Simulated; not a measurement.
BaS3: consecutive steps of a trajectory

These are results of DFT PBE, scalar-relativistic, plane waves, PAW, not measurements. The runs took a 420 eV cutoff, a shifted (0.5, 0.5, 0.5 steps) 2×2×2 mesh and Fermi–Dirac smearing (0.22 eV). The mesh is coarse. No spin polarisation.

16 atoms, starting at 1.10 times the perfect crystal's volume (space group P-42_1m, the cell as given, not relaxed at this level); Langevin thermostat at 2600 K (friction 0.02 fs⁻¹), fixed cell; 40 steps of 6 fs. The run is short and not equilibrated. The time step is on the long side.

Positions in Å, velocities in 0.01 Å/fs, forces in eV/Å; dE is the potential energy from the first frame shown.

```xyz
16
Lattice="0.0000 7.1764 -4.3521 0.0000 -7.1764 -4.3521 -7.1764 0.0000 4.3521" Properties=species:S:1:pos:R:3:v100:R:3:forces:R:3 pbc="T T T" time_fs=78.00 dE_eV=0.0000 T_K=1687
Ba   -3.3680    3.6479    0.3009    0.4093    0.0343    0.5048   -0.5676    0.3423   -0.3587
Ba   -3.5115   -3.3716    0.0220    0.1826    0.2520   -0.1505   -0.1924   -0.3193    0.4507
Ba   -0.0902   -0.3978   -4.2830   -0.0520    0.0444   -0.1554    0.2603    0.5899   -0.4710
Ba   -0.1905   -0.1326   -0.2531   -0.7033    0.2043   -0.0982    0.9822    0.1919    0.7932
S    -2.2337   -1.2120   -2.0627   -0.2322    0.1680    0.1249   -0.8171   -0.1978   -0.9739
S    -2.3954    6.4655   -2.3133   -0.5217    0.1173    0.1819    0.3968   -1.1507    0.3204
S    -1.3138    2.6214   -6.3215    0.5669   -0.4304    0.5112   -2.1211   -2.0206   -1.9781
S    -1.5149    2.2259   -1.7732    0.2216   -0.7903    0.0142   -0.1011    0.1799   -0.7720
S    -3.5125    0.7428    1.1472   -0.5198    0.3001    1.2793   -0.2006   -0.3681   -0.9233
S    -3.6172   -0.2406   -3.5300   -1.0301   -0.2890   -0.1729   -0.2415    0.4280    0.9537
S    -0.2167   -3.4712   -5.3688   -0.9262   -1.1769    0.6884   -1.2347   -1.0513    1.9333
S     0.1468    3.5943   -5.5735   -0.0222   -0.0162    1.1374    1.9703    1.2283    3.1466
S    -5.2209    1.4749    2.0026    0.5602    0.9429    0.7075   -0.1549   -0.2278    0.3807
S    -5.0282    1.0103   -2.5568    0.1844   -0.7864    0.2900    0.4901   -0.2256   -0.3361
S    -5.9951   -2.7031   -2.1271   -0.6317    0.8289    0.7499    1.2544    1.9107   -1.2688
S    -5.6810    4.8728   -2.1115    1.2959    0.5714    1.0359    0.2768    0.6903   -0.8966
16
Lattice="0.0000 7.1764 -4.3521 0.0000 -7.1764 -4.3521 -7.1764 0.0000 4.3521" Properties=species:S:1:pos:R:3:v100:R:3:forces:R:3 pbc="T T T" time_fs=84.00 dE_eV=-0.1231 T_K=1510
Ba   -3.3523    3.6458    0.3234    0.1145   -0.1033    0.2417   -0.5558    0.3137   -0.4284
Ba   -3.5028   -3.3582    0.0108    0.1068    0.1951   -0.2209   -0.2284   -0.3109    0.4921
Ba   -0.0982   -0.3943   -4.2841   -0.2142    0.0713    0.1189    0.2646    0.5471   -0.4452
Ba   -0.2184   -0.1192   -0.2627   -0.2245    0.2390   -0.2156    1.0504    0.0979    0.9661
S    -2.2382   -1.2134   -2.0635    0.0848   -0.2193   -0.1524   -0.7983   -0.2424   -0.9862
S    -2.4366    6.4715   -2.2998   -0.8290    0.0567    0.2888    0.6290   -1.4322    0.5455
S    -1.2708    2.5878   -6.3002    0.9096   -0.6595    0.2302   -1.6407   -1.6988   -1.6377
S    -1.5010    2.1705   -1.7796    0.2259   -1.0388   -0.2278   -0.2612    0.3851   -0.7708
S    -3.5603    0.7549    1.2235   -0.9761    0.0927    1.1741    0.8650   -0.4817   -1.9253
S    -3.6647   -0.2509   -3.5358   -0.5160   -0.0812   -0.0355    0.1397    0.1487    0.7728
S    -0.2600   -3.5144   -5.3214   -0.4447   -0.2350    0.8346   -0.4350   -0.7204    1.2812
S     0.1625    3.5854   -5.4822    0.5427   -0.2516    1.8241    1.9330    1.5421    2.2437
S    -5.1760    1.5245    2.0367    0.8311    0.7554    0.4956   -1.3047    0.2690    1.1156
S    -5.0098    0.9687   -2.5547    0.3906   -0.5718   -0.2027    0.0931    0.0929   -0.1306
S    -6.0273   -2.6545   -2.0866   -0.5020    0.7501    0.6544    0.5651    1.4561   -0.6645
S    -5.6051    4.9229   -2.0559    1.1826    1.0382    0.8595   -0.3157    0.0340   -0.4283
16
Lattice="0.0000 7.1764 -4.3521 0.0000 -7.1764 -4.3521 -7.1764 0.0000 4.3521" Properties=species:S:1:pos:R:3:v100:R:3:forces:R:3 pbc="T T T" time_fs=90.00 dE_eV=0.0846 T_K=1796
Ba   -3.3467    3.6348    0.3417    0.0740   -0.2625    0.3694   -0.4866    0.3367   -0.5166
Ba   -3.4986   -3.3333    0.0019    0.0336    0.6364   -0.0754   -0.1951   -0.3018    0.5144
Ba   -0.1097   -0.3895   -4.2942   -0.1684    0.0901   -0.4556    0.2234    0.5656   -0.4118
Ba   -0.2351   -0.1025   -0.2717   -0.3325    0.3158   -0.0804    1.0607    0.0135    1.1548
S    -2.2218   -1.2156   -2.0752    0.4591    0.1410   -0.2328   -0.7999   -0.3053   -0.9626
S    -2.4954    6.4794   -2.2759   -1.1118    0.1894    0.5191    0.8432   -1.6109    0.6727
S    -1.2344    2.5454   -6.3074    0.3946   -0.6856   -0.3932   -0.6223   -0.9293   -0.7701
S    -1.4782    2.1182   -1.8116    0.5319   -0.6685   -0.8248   -0.2815    0.7790   -0.5943
S    -3.6324    0.7623    1.2866   -1.2364    0.0759    0.7921    2.9727   -1.3485   -3.4351
S    -3.6989   -0.2453   -3.5375   -0.5643    0.2134   -0.0638    0.8164   -0.4605    0.3088
S    -0.2819   -3.5347   -5.2816   -0.2527   -0.4397    0.4372   -0.0867   -0.7134    0.6728
S     0.2031    3.5697   -5.3763    0.7302   -0.3084    1.5888    1.0516    1.1642    0.9486
S    -5.1294    1.5614    2.0625    0.5270    0.5835    0.4840   -3.4505    1.4482    2.4399
S    -4.9661    0.9305   -2.5507    1.0023   -0.6437    0.3779   -0.6362    0.7335    0.3442
S    -6.0575   -2.5941   -2.0585   -0.5357    1.2281    0.3163    0.2137    1.0686   -0.2867
S    -5.5432    4.9857   -1.9942    0.8511    1.0122    1.2269   -0.6231   -0.4395   -0.0790
16
Lattice="0.0000 7.1764 -4.3521 0.0000 -7.1764 -4.3521 -7.1764 0.0000 4.3521" Properties=species:S:1:pos:R:3:v100:R:3:forces:R:3 pbc="T T T" time_fs=96.00 dE_eV=0.2001 T_K=1800
Ba   -3.3402    3.6214    0.3660    0.1430   -0.1846    0.4358   -0.4578    0.3825   -0.6119
Ba   -3.4926   -3.3039    0.0018    0.1647    0.3428    0.0737   -0.1668   -0.3089    0.5227
Ba   -0.1174   -0.3792   -4.3167   -0.0892    0.2528   -0.2931    0.1896    0.6099   -0.3388
Ba   -0.2516   -0.0866   -0.2688   -0.2180    0.2152    0.1783    1.0206   -0.0213    1.2386
S    -2.2203   -1.2204   -2.0820   -0.4007   -0.3038    0.0046   -0.7109   -0.3455   -0.9778
S    -2.5607    6.4570   -2.2217   -1.0765   -0.8944    1.2586    0.7087   -1.1640    0.3401
S    -1.1886    2.5014   -6.3373    1.1904   -0.7299   -0.5350    0.0112   -0.3889   -0.0187
S    -1.4395    2.0908   -1.8817    0.7497   -0.2279   -1.4919   -0.3704    0.9738   -0.3721
S    -3.7086    0.7538    1.2889   -1.2136   -0.4537   -0.7463    3.9968   -2.4019   -3.7779
S    -3.7158   -0.2388   -3.5403    0.0352   -0.0251   -0.0447    1.1817   -0.7762    0.1321
S    -0.3008   -3.5561   -5.2651   -0.3504   -0.2648    0.0649    0.2153   -0.6030    0.1523
S     0.2340    3.5649   -5.2851    0.2392    0.1191    1.3619    0.3740    0.8264   -0.0461
S    -5.1326    1.5936    2.0822   -0.6957    0.5530    0.2239   -4.1355    2.1466    3.0148
S    -4.9224    0.9027   -2.5027    0.4133   -0.2492    1.2435   -1.0968    1.1075    0.5772
S    -6.1003   -2.5221   -2.0526   -0.9105    1.1380   -0.0901    0.0129    0.6941    0.0326
S    -5.4941    5.0288   -1.9318    0.7742    0.3972    0.8733   -0.7725   -0.7308    0.1329
16
Lattice="0.0000 7.1764 -4.3521 0.0000 -7.1764 -4.3521 -7.1764 0.0000 4.3521" Properties=species:S:1:pos:R:3:v100:R:3:forces:R:3 pbc="T T T" time_fs=102.00 dE_eV=-0.2921 T_K=2499
Ba   -3.3329    3.6057    0.3909    0.0982   -0.3388    0.3944   -0.5232    0.3589   -0.6536
Ba   -3.4916   -3.2832    0.0200   -0.1300    0.3439    0.5294   -0.1842   -0.3862    0.4949
Ba   -0.1164   -0.3659   -4.3328    0.1223    0.1937   -0.2406    0.2004    0.7007   -0.2426
Ba   -0.2678   -0.0832   -0.2530   -0.3253   -0.1028    0.3478    0.9911   -0.0548    1.2121
S    -2.2474   -1.2403   -2.0998   -0.4825   -0.3572   -0.5973   -0.5159   -0.2974   -0.9581
S    -2.6340    6.3930   -2.1558   -1.3884   -1.1758    0.8815    0.4951   -0.4596   -0.2853
S    -1.1172    2.4580   -6.3726    1.2059   -0.6855   -0.5981    0.1773   -0.0478    0.4620
S    -1.3696    2.0638   -1.9615    1.5592   -0.6680   -1.1548   -0.6205    1.0117   -0.2192
S    -3.7446    0.7142    1.2214   -0.2088   -0.7912   -1.3018    1.5319   -1.5773   -1.5412
S    -3.6977   -0.2211   -3.5471    0.5273    0.6543   -0.1303    0.7417   -0.3363    0.7021
S    -0.3318   -3.5814   -5.2646   -0.6620   -0.5623   -0.0796    0.4462   -0.4166   -0.1791
S     0.2409    3.5899   -5.2182   -0.0340    0.6951    0.8117    0.0869    0.6039   -0.6638
S    -5.2067    1.6360    2.1125   -1.5069    0.7259    0.6306   -1.1769    0.6688    1.2735
S    -4.8854    0.9113   -2.4122    0.8480    0.5015    1.7285   -0.7630    0.6979    0.0827
S    -6.1646   -2.4595   -2.0491   -1.2357    0.9283    0.2222   -0.0113    0.4531    0.2225
S    -5.4694    5.0544   -1.8834    0.0387    0.4397    0.7533   -0.8754   -0.9192    0.2931
16
Lattice="0.0000 7.1764 -4.3521 0.0000 -7.1764 -4.3521 -7.1764 0.0000 4.3521" Properties=species:S:1:pos:R:3:v100:R:3:forces:R:3 pbc="T T T" time_fs=108.00 dE_eV=-0.2895 T_K=2700
Ba   -3.3296    3.5754    0.4172    0.0131   -0.6715    0.4831   -0.5988    0.3542   -0.6856
Ba   -3.5049   -3.2690    0.0455   -0.3150    0.1274    0.3210   -0.2266   -0.4736    0.4520
Ba   -0.1189   -0.3516   -4.3450   -0.2054    0.2848   -0.1630    0.2114    0.7885   -0.1382
Ba   -0.2825   -0.0783   -0.2269   -0.1636    0.2629    0.5195    0.9780   -0.1640    1.1558
S    -2.2827   -1.2755   -2.1409   -0.6722   -0.8051   -0.7566   -0.2523   -0.1913   -0.7699
S    -2.7081    6.3247   -2.0992   -1.0852   -1.0491    0.9546    0.4456    0.1076   -0.8488
S    -1.0444    2.4166   -6.4078    1.2204   -0.6723   -0.5467    0.1900    0.2324    0.7811
S    -1.2763    2.0238   -2.0222    1.5068   -0.6829   -0.8866   -1.1026    0.8193   -0.4332
S    -3.7272    0.6718    1.1365    0.6120   -0.5611   -1.3351   -0.4215   -0.8898    0.5996
S    -3.6534   -0.1805   -3.5340    0.9019    0.7375    0.6107    0.2092    0.0710    1.1910
S    -0.3519   -3.6449   -5.2814    0.0145   -1.5066   -0.4709    0.7041    0.0920   -0.0853
S     0.2618    3.6204   -5.1819    0.7129    0.2985    0.3698   -0.1244    0.3758   -1.0048
S    -5.2946    1.6805    2.1685   -1.2098    0.6403    1.0855    1.1685   -0.6168   -0.3686
S    -4.8443    0.9423   -2.3006    0.5617    0.4940    1.9433   -0.3454    0.2818   -0.4506
S    -6.2245   -2.4061   -2.0296   -0.7532    0.8329    0.4320    0.0452    0.2374    0.2553
S    -5.4776    5.0722   -1.8393   -0.3139    0.1459    0.7233   -0.8804   -1.0244    0.3502
16
Lattice="0.0000 7.1764 -4.3521 0.0000 -7.1764 -4.3521 -7.1764 0.0000 4.3521" Properties=species:S:1:pos:R:3:v100:R:3:forces:R:3 pbc="T T T" time_fs=114.00 dE_eV=0.1818 T_K=2540
Ba   -3.3286    3.5335    0.4471    0.0181   -0.7261    0.5089   -0.6146    0.3588   -0.7771
Ba   -3.5220   -3.2759    0.0613   -0.2569   -0.3577    0.2057   -0.2608   -0.4916    0.4807
Ba   -0.1293   -0.3243   -4.3464   -0.1413    0.6259    0.1190    0.1994    0.8714   -0.0300
Ba   -0.2881   -0.0687   -0.2004   -0.0252    0.0565    0.3623    0.9082   -0.2240    1.0662
S    -2.3117   -1.3195   -2.1813   -0.2679   -0.6566   -0.5571    0.0449   -0.1272   -0.4150
S    -2.7645    6.2671   -2.0322   -0.7924   -0.8302    1.2399    0.4567    0.5527   -1.2981
S    -0.9761    2.3881   -6.4294    1.0532   -0.2628   -0.1551    0.1616    0.3984    0.9605
S    -1.2085    1.9946   -2.0879    0.7204   -0.3083   -1.3225   -1.4850    0.6019   -0.6443
S    -3.7003    0.6386    1.0682    0.2440   -0.5605   -0.8494   -0.8702   -1.0602    1.6048
S    -3.5795   -0.1437   -3.4935    1.5071    0.5171    0.7519   -0.3914    0.4006    1.3590
S    -0.3443   -3.7083   -5.3091    0.2438   -0.5715   -0.4265    0.7340    0.4843    0.1962
S     0.3325    3.6338   -5.1607    1.6163    0.1314    0.3214   -0.4030    0.1825   -1.1563
S    -5.3843    1.7110    2.2163   -1.7056    0.3480    0.4574    1.9805   -0.9478   -0.9366
S    -4.8133    0.9796   -2.1969    0.5090    0.7211    1.4798    0.0722   -0.0278   -0.8441
S    -6.2888   -2.3461   -1.9942   -1.3725    1.1506    0.7339    0.2443    0.0478    0.0927
S    -5.4962    5.0807   -1.8115   -0.2953    0.1376    0.2028   -0.7768   -1.0198    0.3412
```

**Question.** What is the next frame? The thermostat's random kicks make it one of many possible.

**Answer.**
```xyz
16
Lattice="0.0000 7.1764 -4.3521 0.0000 -7.1764 -4.3521 -7.1764 0.0000 4.3521" Properties=species:S:1:pos:R:3:v100:R:3:forces:R:3 pbc="T T T" time_fs=120.00 dE_eV=0.7129 T_K=2485
Ba   -3.3215    3.4948    0.4703    0.2178   -0.5644    0.2645   -0.5924    0.2776   -0.9119
Ba   -3.5390   -3.3010    0.0697   -0.3076   -0.4776    0.0771   -0.2588   -0.4478    0.5374
Ba   -0.1435   -0.2782   -4.3351   -0.3323    0.9140    0.2586    0.1759    0.9832    0.0929
Ba   -0.2844   -0.0587   -0.1786    0.1467    0.2748    0.3643    0.7778   -0.2358    0.9683
S    -2.3264   -1.3653   -2.2298   -0.1944   -0.8692   -1.0135    0.3353   -0.1329    0.0866
S    -2.8019    6.2327   -1.9560   -0.4529   -0.2962    1.2780    0.4939    0.7858   -1.5188
S    -0.9091    2.3685   -6.4463    1.1750   -0.3765   -0.3979    0.1134    0.5244    1.1068
S    -1.1707    1.9644   -2.1603    0.5299   -0.6785   -1.0765   -1.5692    0.8382   -0.4774
S    -3.6875    0.6187    1.0639    0.1957   -0.1278    0.7165   -0.7325   -1.3301    1.7350
S    -3.5075   -0.1068   -3.4494    0.8444    0.7377    0.7047   -0.9126    0.6649    1.1958
S    -0.3068   -3.7376   -5.3370    0.9737   -0.4217   -0.5008    0.3930    0.3294    0.2382
S     0.4233    3.6530   -5.1249    1.3843    0.4867    0.8650   -0.7179   -0.0671   -1.2411
S    -5.4737    1.7498    2.2397   -1.2575    0.9430    0.3293    2.2038   -0.9613   -0.8497
S    -4.7920    1.0295   -2.1285    0.2266    0.9255    0.7852    0.3761   -0.2125   -0.9864
S    -6.3490   -2.2671   -1.9406   -0.6127    1.4639    1.0224    0.5144   -0.1369   -0.2341
S    -5.5085    5.0876   -1.7796   -0.0980    0.1028    0.8507   -0.6003   -0.8790    0.2584
```

Cost: 1 run of about 4.8 core-minutes (earlier runs that led there not counted), on Intel Xeon 6975P-C (Granite Rapids) (shared hosts).